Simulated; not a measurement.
# AgI: trial inputs

Aim: change settings of a sound input for AgI at random, sound and unsound, see how each run ends, and step back from each failure until it runs.

Program: an electronic-structure code. Level of theory: DFT PBE, scalar-relativistic, plane waves, PAW for the reference; the trials change it, as their inputs show. These are calculated values, not measurements.

18 further runs of the same task are left out: 5 that didn't finish, 13 set aside as unsound or not needed.

**1. The structure to begin with**

The structure is cubic, space group Fm-3m (No. 225). The conventional cell has a = 6.169 Å, b = 6.169 Å, c = 6.169 Å, α = 90.00°, β = 90.00°, γ = 90.00°. Ag (site symmetry m-3m) has 6 I at 3.08 Å as nearest neighbours. I (site symmetry m-3m) has 6 Ag at 3.08 Å as nearest neighbours.

Structure file:

```cif
data_structure
_symmetry_space_group_name_H-M 'Fm-3m'
_symmetry_Int_Tables_number 225
_cell_length_a 6.1690
_cell_length_b 6.1690
_cell_length_c 6.1690
_cell_angle_alpha 90.000
_cell_angle_beta 90.000
_cell_angle_gamma 90.000
_cell_volume 234.77
loop_
_atom_site_label
_atom_site_type_symbol
_atom_site_symmetry_multiplicity
_atom_site_Wyckoff_symbol
_atom_site_fract_x
_atom_site_fract_y
_atom_site_fract_z
_atom_site_occupancy
Ag1 Ag 4 a 0.00000 0.00000 0.00000 1
I1 I 4 b 0.50000 0.00000 0.00000 1
```

The structure comes from the Materials Project (structure only); it is used as listed.

**2. The reference input**

Input file input.yaml:

```yaml
crystal:
  lattice:
    - [0.0, 3.0845, 3.0845]
    - [3.0845, 0.0, 3.0845]
    - [3.0845, 3.0845, 0.0]
  atoms:
    - { symbol: Ag, position: [0.0, 0.0, 0.0] }
    - { symbol: I, position: [0.5, 0.5, 0.5] }
basis:
  ecutwfc: 420
kpoints:
  mp_grid: { grid: [4, 4, 4] }
hamiltonian:
  xc: pbe
scf:
  occupations: { method: gaussian, width: 0.1 }
output:
  forces: true
  stress: true
  eigenvalues: true
```

Its results, from an earlier run: -7551.8905 eV/atom at zero smearing, pressure 0.17 GPa, largest force 0.000 eV/Å, gap on the mesh 0.72 eV, in 6 SCF cycles and 2 s.

The inputs are trials, many of them unsound on purpose. Their numbers show the effect of the settings and aren't properties of the material. Energies are extrapolated to zero smearing. Many trials also carry a cap on SCF cycles, which stays when other changes are undone.

**3. Trial 1**

input.yaml, as its differences from that of step 2:

```diff
@@ -9,3 +9,3 @@
 basis:
-  ecutwfc: 420
+  ecutwfc: 250
 kpoints:
@@ -13,3 +13,3 @@
 hamiltonian:
-  xc: pbe
+  xc: pbesol
 scf:
```

On the command line:

```
dft run input.yaml --threads 1 --pin off --max-ram 1331MiB --backend cpu --events-out ev --progress --plain --runs-dir out
```

Standard output, cut to the lines that bear on the results:

```text
Warning: basis.ecutwfc = 250 eV is below the records' recommended 420 eV, and the density's cutoff is lower with it unless basis.ecutrho_ratio is high enough to keep the records' density cutoff: compare with a run at a higher cutoff
Warning: RAYON_NUM_THREADS=1 ignored (pool sized by the plan → 1); use --threads N
[...]
Pseudopotentials: kind: paw
Pseudopotential: Ag, paw, valence charge 19, recommended cutoff 420 eV (normal), Ag.paw
Pseudopotential: I, paw, valence charge 17, recommended cutoff 420 eV (normal), I.paw
Functional definition: PBEsol
[...]
Crystal: 2 atoms, lattice volume = 58.693 Å³
Basis set: ecut = 250 eV, 531 PW (Γ), exchange–correlation on 48×48×48 points (8 copies of the dense FFT grid, shifted against one another)
Bands: 22, of which v1, the nominal top of the filled ones, is band 18 counted from 1 (17 counted from 0)
Symmetry: 48 space group operations
Space group: Fm-3m (ITA 225), of the structure as read, at distance tolerance 3.9e-5 Å
k-points: 8 of 64
[...]
SCF iter   1: F=—  HF=-14952.620668 eV  |F-HF|=—  |Δ(HF+E_count)|=         —  Δρ=2.51e-2  dr2=1.85e-1  ethr=1.77e-3  ⟨swp⟩=5.5  Hψ=748  notcnv=0
[...]
SCF iter   7: F=-14952.536568 eV  HF=-14952.536568 eV  |F-HF|=8.19e-11  |Δ(HF+E_count)|=   1.75e-8  Δρ=1.02e-6  dr2=3.89e-10  ethr=2.56e-10  ⟨swp⟩=2.1  Hψ=637  notcnv=0
[...]
SCF converged after 7 iterations
Free energy (F): -14952.536568 eV
[...]
E sigma→0 (E₀):  -14952.536568 eV
Entropy (-TS):   -0.000000 eV (-0.000 meV/atom)
Fermi energy:    8.988282 eV
[...]
--- Forces (eV/Å), atoms counted from 1 ---
  atom   1  Ag    -0.00000000     0.00000000     0.00000000
  atom   2  I      0.00000000    -0.00000000    -0.00000000
[...]
--- Stress (GPa, compression-positive) ---
       -3.010491      -0.000000       0.000000
        0.000000      -3.010491       0.000000
        0.000000       0.000000      -3.010491
  P = ⅓ Tr σ = -3.0105 GPa (-30.105 kbar)
--- Band table (eV; the first three rows and the last of 8) ---
  k-point 0: bands = ["-82.2641", "-45.6743", "-45.6743", "-45.6743", "-36.1962", "-36.1962", "-36.1962", "-36.1783", "-36.1783", "-4.1477", "5.4466", "5.4466", "5.4741", "5.4741", "5.4741", "7.4096", "7.4096", "7.4096", "9.5129", "16.8079", "16.8079", "16.8079"]
[...]
```

It took 1.7 s on 1 thread of an x86-64 CPU, shared host; peak memory 0.3 GiB.

The run converges in 7 SCF iterations on 8 irreducible k-points: pressure -3.01 GPa, gap between the k-points 0.69 eV. It warns that the cutoff lies under the recommended one.

**4. Trial 2**

Input file input.yaml:

```yaml
crystal:
  lattice:
    - [0.0, 3.0845, 3.0845]
    - [3.0845, 0.0, 3.0845]
    - [3.0845, 3.0845, 0.0]
  atoms:
    - { symbol: Ag, position: [0.0, 0.0, 0.0] }
    - { symbol: I, position: [0.5, 0.5, 0.5] }
total_charge: 2
basis:
  ecutwfc: 420
kpoints:
  mp_grid: { grid: [2, 2, 2], shift: [0.25, 0.25, 0.25] }
hamiltonian:
  xc: pbe
  hubbard: { sites: [{ species: Ag, l: d, u_eff: 40.0 }] }
scf:
  occupations: { method: cold }
  mixing: { preconditioner: ldos }
  max_iter: 60
output:
  forces: true
  stress: true
  eigenvalues: true
```

On the command line:

```
dft run input.yaml --threads 1 --pin off --max-ram 1331MiB --backend cpu --events-out ev --progress --plain --runs-dir out
```

Standard output, cut to the lines that bear on the results:

```text
Warning: crystal.symmetry: narrowed to the stabiliser of the k-point mesh — unitary ops 48 → 12; excluded 36 operations that carry the 2×2×2 mesh (shift [0.25, 0.25, 0.25]) neither onto itself nor onto its reverse (the run samples exactly the mesh kpoints.mp_grid names, as under [...]
Warning: RAYON_NUM_THREADS=1 ignored (pool sized by the plan → 1); use --threads N
Ag: projections on atomic orbitals take those of the free atom [Ar 3d10] 4s2 4p6 4d10 5s1, of charge +0.00 (hamiltonian.pseudopotentials.projection_atoms); the dataset's partial waves leave at most 1.2e-5 of an orbital's norm unspanned inside its sphere
I: projections on atomic orbitals take those of the free atom [Kr] 4d10 5s2 5p5, of charge +0.00 (hamiltonian.pseudopotentials.projection_atoms); the dataset's partial waves leave at most 9.4e-6 of an orbital's norm unspanned inside its sphere
[...]
Pseudopotentials: kind: paw
Pseudopotential: Ag, paw, valence charge 19, recommended cutoff 420 eV (normal), Ag.paw
[...]
SCF converged after 17 iterations
Stability not checked: this state was not tested for a lower state beside it, because cold or Methfessel-Paxton smearing, or corrected tetrahedra, fill the levels in a way that the test cannot read (fill_not_monotonic; see scf.lower_state_search)
Free energy (F): -15117.599561 eV
[...]
E sigma→0 (E₀):  -15117.590631 eV
Entropy (-TS):   -0.026792 eV (-13.396 meV/atom)
Fermi energy:    6.674932 eV
Step filling:    the computed levels leave a gap of 0.0337 eV = 0.3 smearing widths at the electron count; against every level under it full and every level over it empty, smearing changes F+E_penalty+E_count by -15.018 meV and its σ→0 estimate by -6.087 meV
[...]
--- Forces (eV/Å), atoms counted from 1 ---
  atom   1  Ag     0.00000000     0.00000000     0.00000000
  atom   2  I      0.00000000     0.00000000     0.00000000
[...]
--- Stress (GPa, compression-positive) ---
        0.529797       0.541208       0.541208
        0.541208       0.529797       0.541208
        0.541208       0.541208       0.529797
  P = ⅓ Tr σ = 0.5298 GPa (5.298 kbar)
--- Band table (eV) ---
[... band rows left out ...]
[...]
Occupation matrices written to <dir>
```

Run time: 4 s. Hardware: 1 thread of an x86-64 CPU, shared host; peak memory 0.32 GiB.

The run converges in 17 SCF iterations on 4 irreducible k-points: pressure 0.53 GPa (with the neutralising background of the charged cell), no gap on the mesh. It warns that the count of filled bands differs between k-points; that the mesh lowers the symmetry. Under a U the state reached may not be the lowest.

**5. Trial 3**

Input file input.yaml:

```yaml
crystal:
  lattice:
    - [0.0, 3.0845, 3.0845]
    - [3.0845, 0.0, 3.0845]
    - [3.0845, 3.0845, 0.0]
  atoms:
    - { symbol: Ag, position: [0.0, 0.0, 0.0], spin: 5.0 }
    - { symbol: I, position: [0.5, 0.5, 0.5] }
basis:
  ecutwfc: 420
kpoints:
  mp_grid: { grid: [2, 2, 2], shift: [0.5, 0.5, 0] }
hamiltonian:
  xc: pbe
scf:
  occupations: { method: gaussian, width: 0.1 }
  lower_state_search: "off"
  mixing: { beta: 0.41 }
  max_iter: 75
output:
  forces: true
  stress: true
  eigenvalues: true
  populations: true
magnetization:
  spin_polarized: true
```

On the command line:

```
dft run input.yaml --threads 1 --pin off --max-ram 1331MiB --backend cpu --events-out ev --progress --plain --runs-dir out
```

Standard output, cut to the lines that bear on the results:

```text
Warning: crystal.symmetry: narrowed to the stabiliser of the k-point mesh — unitary ops 48 → 16; excluded 32 operations that carry a point of the 2×2×2 mesh (shift [0.5, 0.5, 0]) off the mesh (the run samples exactly the mesh kpoints.mp_grid names, as under crystal.symmetry.detect: false, [...]
Warning: RAYON_NUM_THREADS=1 ignored (pool sized by the plan → 1); use --threads N
[...]
Pseudopotentials: kind: paw
Pseudopotential: Ag, paw, valence charge 19, recommended cutoff 420 eV (normal), Ag.paw
Pseudopotential: I, paw, valence charge 17, recommended cutoff 420 eV (normal), I.paw
Functional definition: PBE
[...]
Crystal: 2 atoms, lattice volume = 58.693 Å³
Basis set: ecut = 420 eV, 1139 PW (Γ), exchange–correlation on 60×60×60 points (8 copies of the dense FFT grid, shifted against one another)
Bands: 25, of which v1, the nominal top of the filled ones, is band 18 counted from 1 (17 counted from 0)
Symmetry: 16 space group operations
k-points: 3 of 8
[...]
Starting moments: Σ|m| = 5 μB on 1 of 2 sites
[...]
WARN: the starting moments were not kept: the SCF closed with an absolute magnetisation of 6.5e-6 μB, where they sum to 5 μB in size (1 site). That is at most 0.1 of that sum. Measured as dr2_m measures the in/out step, that magnetisation stands 3.5e-12 eV from none, at or under the [...]
SCF converged after 13 iterations
Magnetization: 0.0000 μB (18.0000 up, 18.0000 down)
Absolute magnetization: 0.0000 μB (∫|ρ↑−ρ↓|, with the PAW one-centre terms)
Spin contamination: 0.0000 ħ² per cell (⟨S²⟩ above its minimum at these occupations)
Per-site moments (μB) at R_I (Å): [(-1.1232470657560344e-7, 1.2723562499999999), (2.06942945744904e-6, 1.2723562499999999)]
Free energy (F): -15104.145160 eV
[...]
E sigma→0 (E₀):  -15104.145160 eV
Fermi energy:    10.151348 eV
[...]
--- Forces (eV/Å), atoms counted from 1 ---
  atom   1  Ag    -0.00000000     0.00000000     0.00000000
  atom   2  I      0.00000000     0.00000000     0.00000000
[...]
--- Stress (GPa, compression-positive) ---
        2.583248       0.000000       0.000000
        0.000000       2.583248      -0.000000
        0.000000       0.000000      -9.624045
  P = ⅓ Tr σ = -1.4858 GPa (-14.858 kbar)
--- Band table (eV; the first three rows and the last of 6) ---
[... band rows left out ...]
[...]
--- Löwdin populations: 2 sites ---
  site symbol       q [e]    m [muB]
     0     Ag     18.6045    -0.0000
     1      I     17.3095     0.0000
  spilling = 0.002389 (of n_electrons = 36.000000)
```

Run time: 2.9 s. Hardware: 1 thread of an x86-64 CPU, shared host; peak memory 0.31 GiB.

The run converges in 13 SCF iterations on 3 irreducible k-points: energy 182 meV per atom below the reference, pressure -1.49 GPa, gap between the k-points 2.94 eV, cell moment 0.00 μB. It warns that the starting moments were lost; that the mesh lowers the symmetry.

(Continued in part 2 of 2.)
